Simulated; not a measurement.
AlRh: strain energy, fitted

AlRh, Pm-3m, a = 2.972 Å. The structure is a Materials Project entry; whether it is the stable form wasn't checked. The program: PBEsol, PAW, 420 eV, Γ-centred 14×14×14 mesh on 2 atoms, Gaussian smearing 0.10 eV; no spin polarisation. Series: uniaxial strain along c, with a, b and atoms relaxed; x is the strain in per cent. y is the free energy over the unstrained cell, V0 = 13.122 Å³/atom.

```
x (%) y (meV/atom)
 -4.5             ?
 -3.0         11.35
 -1.5          2.71
  0.0          0.00
  1.5          2.29
  3.0          7.57
  4.5         14.18
```

Problem. Fit y = c2 x² + c3 x³ to the other rows, turn c2 into a modulus, and predict the missing energy.

Solution. Least squares on the rows shown. y = 1.0441 x² − 0.075416 x³. In eV per unit strain² c2 is 10.44; this is Young's modulus along the axis (E = ½ Y V0 ε²): 2 × 10.44 × 160.2 / (13.122) = 255 GPa. With a term in x⁴ added, the coefficient of x² becomes 1.088, 4 % more, which shows how far this figure hangs on the form. At x = -4.5 the fit asked for gives 28.02 meV/atom. The run gave 26.64 meV/atom, so the fit is 1.38 meV/atom too high, 5.2 % of the span of the series, against an rms of 0.15 meV/atom on the fitted rows. The row lies outside the fitted range. With a term in x⁴ added, a fit to the same known rows predicts 26.80 meV/atom, so most of the miss is curvature that the known rows already hold.

Wall-clock times with 2 atoms in the input, where recorded: PBEsol single point, 2 s; PBEsol cell relaxation (6 runs), 21 to 23 s each. They ran on one thread (processor not recorded). Launch command of the longest: `dft run input.yaml --threads 1 --pin off --max-ram 1331MiB --backend cpu --events-out ev --progress --plain --runs-dir out`. The times give a sense of scale, and aren't a controlled comparison. The program was a development build.
